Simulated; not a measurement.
CaSi2, one cell by several methods

```xyz
3
Lattice="3.8500 0.0000 0.0000 -1.9250 3.3342 0.0000 0.0000 0.0000 5.2000" Properties=species:S:1:pos:R:3 pbc="T T T"
Ca    0.0000    0.0000    0.0000
Si    0.0000    2.2228    2.0800
Si    1.9250    1.1114    3.1200
```

Atom numbers follow the list: Ca1, Si2, Si3.

The cell is COD entry 1536814, as deposited and not checked against the literature; nothing was relaxed.

Levels of theory: DFT, PBE, PAW with the program's default frozen-core files, scalar-relativistic; DFT, PBE, all-electron PAW with datasets made for the crystal, scalar-relativistic; DFT, PBE, all-electron LAPW, scalar-relativistic.

For PAW: a Γ-centred 11×11×7 k mesh, Fermi–Dirac smearing of 0.08 eV, cutoff 420 eV, no spin polarisation. The crystal-made all-electron datasets (AE datasets) take a cutoff of 220 eV at this cell. LAPW targets a basis error of 0.5 meV/atom. The runs share mesh, smearing and spin set-up. Plane-wave (PAW) pressures include the program's estimate of the Pulay term.

Stress and pressure are positive in compression.

Levels count from the Fermi level.

```
                      quantity     PAW  AE datasets    LAPW
                pressure (GPa)   -1.20        -1.22   -1.22
               stress xx (GPa)    0.11         0.10    0.10
               stress zz (GPa)   -3.83        -3.87   -3.86
        force on Si2, z (eV/Å)   0.853        0.853   0.854
highest filled level at A (eV)  -0.819       -0.818  -0.818
  lowest empty level at A (eV)   0.957        0.956   0.956
highest filled level at M (eV)  -0.160       -0.158  -0.158
  lowest empty level at M (eV)   0.707        0.708   0.708
```

PAW's pressure differs from the LAPW value by about 0.01 GPa or less. Datasets made for the crystal and LAPW share parts of one code, so their agreement isn't an independent check.

Cost: 3 timed runs behind this (inputs of 3 atoms) needed 12 to 28 s of wall time each, on one thread of AMD EPYC 9R14 (Zen 4). Launch command: `dft run input.yaml --threads 1 --pin off --max-ram 3072MiB --backend cpu --events-out ev --progress --plain --runs-dir out`. The hosts were shared, so the times are rough. The program was a development build.
